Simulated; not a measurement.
The system is GdPd3.

```xyz
4
Lattice="4.0800 0.0000 0.0000 0.0000 4.0800 0.0000 0.0000 0.0000 4.0800" Properties=species:S:1:pos:R:3 pbc="T T T"
Gd    0.0000    0.0000    0.0000
Pd    2.0400    2.0400    0.0000
Pd    2.0400    0.0000    2.0400
Pd    0.0000    2.0400    2.0400
```

Alike in all runs: program unnamed; functional PBE; potentials or basis built-in PAW; cutoff 420 eV (not typed: the program's choice for these potentials); k mesh 7 × 7 × 7; occupations fermi-dirac, width 0.05 eV.

Starts and where they ended:

```csv
start,free energy over the lowest (meV/atom),net moment (μB),site or absolute moments (μB),gap
"collinear spin, random start of up to 2.1 μB",0.0,7.04,Gd +6.92; Pd +0.01,none (metal or under the smearing width)
no spin polarisation,1959.1,-,-,none (metal or under the smearing width)
"collinear spin, ferromagnetic start of up to 7 μB",0.0,7.04,Gd +6.92; Pd +0.01,none (metal or under the smearing width)
```

Allowing spin polarisation gains 1959 meV/atom. A still lower state may exist.

Caveats: without U or exact exchange the f levels are misplaced, which can close gaps and shift moments and volumes; spin-orbit coupling is left out, which moves the levels of the heavy elements (some runs).

Run times: 3 timed runs behind this (PBE single point; inputs of 4 atoms) took 3.7 to 7.1 s of wall time each, on 2 threads of Arm Neoverse V2. Launch command: `dft run input.yaml --threads 2 --pin off --max-ram 5632MiB --backend cpu --events-out ev --progress --plain --runs-dir out`. The hosts were shared, so the times are rough. The program was a development build.
